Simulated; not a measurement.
**NbSb2: the cell at several levels of theory**

One table from this session's results is given with a row withheld; the runs are named, their logs left out.

Code: an electronic-structure code. PAW datasets, plane waves, zero pressure. Computed at 0 K without zero-point motion; spin polarisation is off.

## The system as given

It is monoclinic, C2/m (No. 12); a = 10.239 Å, b = 3.632 Å, c = 8.333 Å, β = 120.1° in the conventional setting, 22.35 Å³ an atom. Nb has 8 Sb at 2.84–2.97 Å and 1 Nb at 3.24 Å; Sb has 3 Sb at 2.71–3.06 Å and 3 Nb at 2.84–2.85 Å; Sb has 5 Nb at 2.91–2.97 Å and 3 Sb at 3.25–3.28 Å.

Structure file:

```cif
data_structure
_symmetry_space_group_name_H-M 'C2/m'
_symmetry_Int_Tables_number 12
_cell_length_a 10.2390
_cell_length_b 3.6319
_cell_length_c 8.3330
_cell_angle_alpha 90.000
_cell_angle_beta 120.070
_cell_angle_gamma 90.000
_cell_volume 268.17
loop_
_atom_site_label
_atom_site_type_symbol
_atom_site_symmetry_multiplicity
_atom_site_Wyckoff_symbol
_atom_site_fract_x
_atom_site_fract_y
_atom_site_fract_z
_atom_site_occupancy
Nb1 Nb 4 i 0.84300 0.00000 0.30400 1
Sb1 Sb 4 i 0.64200 0.50000 0.02700 1
Sb2 Sb 4 i 0.09600 0.50000 0.39300 1
```

Set-up of the first run:

Contents of input.yaml:

```yaml
crystal:
  lattice:
    - [5.1195, -1.81595, 0.0]
    - [5.1195, 1.81595, 0.0]
    - [-4.1753136159, 0.0, 7.2114939651]
  atoms:
    - { symbol: Nb, position: [0.843, 0.843, 0.304] }
    - { symbol: Nb, position: [0.157, 0.157, 0.696] }
    - { symbol: Sb, position: [0.142, 0.142, 0.027] }
    - { symbol: Sb, position: [0.858, 0.858, 0.973] }
    - { symbol: Sb, position: [0.596, 0.596, 0.393] }
    - { symbol: Sb, position: [0.404, 0.404, 0.607] }
kpoints:
  mp_grid: { grid: [8, 8, 4] }
hamiltonian:
  xc: pbe
scf:
  occupations: { method: fermi_dirac, width: 0.02 }
relax:
  f_tol: 0.005
  cell: {}
output:
  write_density: true
  write_potential: true
  elf: true
  volumetric_format: npy
```

Command:

```console
dft run input.yaml --threads 4 --pin off --max-ram 7372MiB --backend cpu --events-out ev --progress --plain --runs-dir out
```

Steps of the session up to this table: Relaxing with PBE; Relaxing with r2SCAN; PBEsol: cell and atoms; Relaxing with LDA.

One of the session's tables, all rows but one given; the rest of the session is left out.

It belongs to the step «The cells side by side». 

| level | a (Å) | b (Å) | c (Å) | volume (Å³/atom) |
| --- | --- | --- | --- | --- |
| PBE | ? | ? | ? | ? |
| r2SCAN | 10.282 | 3.679 | 8.402 | 22.912 |
| PBEsol | 10.227 | 3.617 | 8.310 | 22.169 |
| LDA | 10.158 | 3.597 | 8.257 | 21.757 |

Estimate the missing values for PBE.

**Answer.** a (Å): 10.348; b (Å): 3.675; c (Å): 8.419; volume (Å³/atom): 23.081. In the column «a (Å)» it is the highest.

The first relaxation changed the volume by +3.3 % from the start. LDA gives the smallest cell and PBE the largest; they differ by 6.1 % in volume, a mean of 2.0 % in length.

Wall times with 6 atoms in the input: LDA relaxation, 50 s; PBEsol relaxation, 53 s; PBE relaxation, 56 s; r2SCAN relaxation, 82 s. They ran on 4 threads of Arm Neoverse V1. This isn't a like-for-like benchmark. The hosts were shared, so the times are rough. The program was a development build.
